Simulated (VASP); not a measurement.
**A VASP 6.6.1 single-point calculation on YOF**

INCAR

```
LWAVE = .FALSE.
IBRION = -1
ISMEAR = -5
ENCUT = 520
EDIFF = 1E-7
LREAL = .FALSE.
ISIF = 2
NELM = 54
LASPH = .TRUE.
NBANDS = 64
NSW = 0
GGA = PE
SIGMA = 0.01
PREC = Accurate
LCHARG = .FALSE.
```

KPOINTS

```
KPOINTS created by Atomic Simulation Environment
0
Gamma
6 6 6
0 0 0
```

POSCAR

```
Y  O  F
 1.0000000000000000
     3.8331251580199779    0.0000000000000000    0.0000000000000000
     0.0000000000000000    3.8331251580199779   -0.0000000000000000
    -0.0000000000000000   -0.0000000000000000    5.4501432249137070
 Y   O   F
   2   2   2
Cartesian
  1.9165625790099889 -0.0000000000000000  3.8768248780154915
 -0.0000000000000000  1.9165625790099889  1.5733183468982161
 -0.0000000000000000 -0.0000000000000000  2.7250716124568535
  1.9165625790099889  1.9165625790099889  2.7250716124568535
  1.9165625790099889  1.9165625790099889  0.0000000000000000
  0.0000000000000000  0.0000000000000000  0.0000000000000000
```

The recommended PBE PAW datasets give the neutral cell 48 valence electrons.

Command

```
mpirun -np 1 vasp_std
```

OSZICAR

```
N       E                     dE             d eps       ncg     rms          rms(c)
DAV:   1     0.283311027012E+03    0.28331E+03   -0.21780E+04  5120   0.752E+02
DAV:   2    -0.400070038212E+02   -0.32332E+03   -0.30678E+03  5848   0.239E+02
DAV:   3    -0.578233234230E+02   -0.17816E+02   -0.17267E+02  7640   0.441E+01
DAV:   4    -0.583851130784E+02   -0.56179E+00   -0.56097E+00  6000   0.670E+00
DAV:   5    -0.583882898285E+02   -0.31768E-02   -0.31767E-02  5888   0.516E-01    0.455E+01
DAV:   6    -0.498031230744E+02    0.85852E+01   -0.83781E+00  5632   0.190E+01    0.392E+01
DAV:   7    -0.497441098447E+02    0.59013E-01   -0.14530E+00  6304   0.396E+00    0.258E+01
DAV:   8    -0.497129861423E+02    0.31124E-01   -0.40854E-01  6288   0.284E+00    0.615E+00
DAV:   9    -0.496850885788E+02    0.27898E-01   -0.76017E-02  5728   0.113E+00    0.944E-01
DAV:  10    -0.496853422376E+02   -0.25366E-03   -0.32411E-03  5888   0.322E-01    0.112E+00
DAV:  11    -0.496860028637E+02   -0.66063E-03   -0.17288E-03  5824   0.151E-01    0.107E-01
DAV:  12    -0.496862163249E+02   -0.21346E-03   -0.15842E-04  5912   0.577E-02    0.570E-02
DAV:  13    -0.496862679797E+02   -0.51655E-04   -0.59047E-05  5768   0.324E-02    0.158E-02
DAV:  14    -0.496862702160E+02   -0.22363E-05   -0.52367E-06  6176   0.822E-03    0.882E-03
DAV:  15    -0.496862705278E+02   -0.31183E-06   -0.40980E-07  5928   0.238E-03    0.317E-03
DAV:  16    -0.496862705588E+02   -0.30996E-07   -0.15826E-07  6000   0.143E-03
   1 F= -.49686271E+02 E0= -.49686271E+02  d E =0.000000E+00
```

From OUTCAR

```
k-points           NKPTS =     40   k-points in BZ     NKDIM =     40   number of bands    NBANDS=     64

   NELECT =      48.0000    total number of electrons

   dimension x,y,z NGX =    30 NGY =   30 NGZ =   42
   dimension x,y,z NGXF=    60 NGYF=   60 NGZF=   84

  energy-cutoff  :      520.00
  volume of cell :       80.08
      direct lattice vectors                 reciprocal lattice vectors
     3.833125158  0.000000000  0.000000000     0.260883733  0.000000000  0.000000000
     0.000000000  3.833125158  0.000000000     0.000000000  0.260883733  0.000000000
     0.000000000  0.000000000  5.450143225     0.000000000  0.000000000  0.183481417

 k-points in reciprocal lattice and weights: KPOINTS created by Atomic Simulation Env
   0.00000000  0.00000000  0.00000000       0.005
   0.16666667  0.00000000  0.00000000       0.019
   0.33333333  0.00000000  0.00000000       0.019
   0.50000000  0.00000000  0.00000000       0.009
   0.16666667  0.16666667  0.00000000       0.019
   0.33333333  0.16666667  0.00000000       0.037
   0.50000000  0.16666667  0.00000000       0.019
   0.33333333  0.33333333  0.00000000       0.019
   ...

 E-fermi :   1.9250

 k-point     1 :       0.0000    0.0000    0.0000
  band No.  band energies     occupation
      1     -38.0189      2.00000
      2     -37.9347      2.00000
      3     -20.9304      2.00000
      4     -19.9943      2.00000
      5     -18.3625      2.00000
      6     -18.0856      2.00000
      7     -18.0856      2.00000
      8     -17.8956      2.00000
      9     -17.8454      2.00000
     10     -17.8454      2.00000
     11     -13.4979      2.00000
     12     -13.2264      2.00000
     13      -3.0278      2.00000
     14      -2.7974      2.00000
     15      -2.7974      2.00000
     16      -2.5126      2.00000
     17      -0.9886      2.00000
     18      -0.9886      2.00000
     19      -0.4553      2.00000
     20      -0.4553      2.00000
     21       0.4215      2.00000
     22       0.9572      2.00000
     23       1.7031      2.00000
     24       1.7031      2.00000
     25       7.0368      0.00000
     26       7.6605      0.00000
     27       7.6750      0.00000
     28       8.1246      0.00000
     29       9.3904      0.00000
     30       9.4356      0.00000
     31      10.9157      0.00000
     32      10.9157      0.00000
     33      11.7912      0.00000
     34      11.7912      0.00000
     35      12.4006      0.00000
     36      14.0699      0.00000
     37      14.7217      0.00000
     38      16.2281      0.00000
     39      16.5825      0.00000
     40      16.5825      0.00000
     41      17.7660      0.00000
     42      17.7684      0.00000
     43      17.7684      0.00000
     44      19.2498      0.00000
     45      22.3300      0.00000
     46      24.0532      0.00000
     47      24.2833      0.00000
     48      25.4977      0.00000
     49      25.4977      0.00000
     50      25.7945      0.00000
     51      25.9670      0.00000
     52      27.2581      0.00000
     53      27.2581      0.00000
     54      27.5750      0.00000
     55      27.5750      0.00000
     56      28.7171      0.00000
     57      28.7171      0.00000
     58      29.1689      0.00000
     59      29.1689      0.00000
     60      29.2456      0.00000
     61      30.6561      0.00000
     62      32.0296      0.00000
     63      32.0738      0.00000
     64      32.0738      0.00000

 ...

  Total        1.3574032      1.3574032      1.4329895      0.0000000      0.0000000      0.0000000
  in kB       27.1584853     27.1584853     28.6707919      0.0000000      0.0000000      0.0000000
  external PRESSURE =      27.6625875 kB  Pullay stress =       0.0000000 kB

 POSITION                                       TOTAL-FORCE (eV/Angst)
 -----------------------------------------------------------------------------------
      1.91656      0.00000      3.87682         0.000000     -0.000000     -0.056922
      0.00000      1.91656      1.57332         0.000000      0.000000      0.056922
      0.00000      0.00000      2.72507         0.000000      0.000000      0.000000
      1.91656      1.91656      2.72507         0.000000     -0.000000      0.000000
      1.91656      1.91656      0.00000        -0.000000      0.000000      0.000000
      0.00000      0.00000      0.00000         0.000000     -0.000000      0.000000
 -----------------------------------------------------------------------------------
    total drift:                                0.000000      0.000000     -0.000000

  FREE ENERGIE OF THE ION-ELECTRON SYSTEM (eV)
  ---------------------------------------------------
  free  energy   TOTEN  =       -49.6862705588 eV

  energy  without entropy=      -49.6862705588  energy(sigma->0) =      -49.68627056
```

It converged. Results: gap between bands v and c on the k mesh 5.12 eV; least direct gap on the k mesh 5.33 eV; pressure 2.8 GPa; largest force 0.06 eV/Å. Band v is the last that the valence electrons fill when counted band by band, and c is the next.

On sound settings PBE gives a gap of 5.12 eV on its mesh and a pressure of 2.8 GPa for the intended cell.

The run took about 2.9 min on one core of a shared host (Intel Xeon Platinum 8488C) and held 0.3 GiB at most.
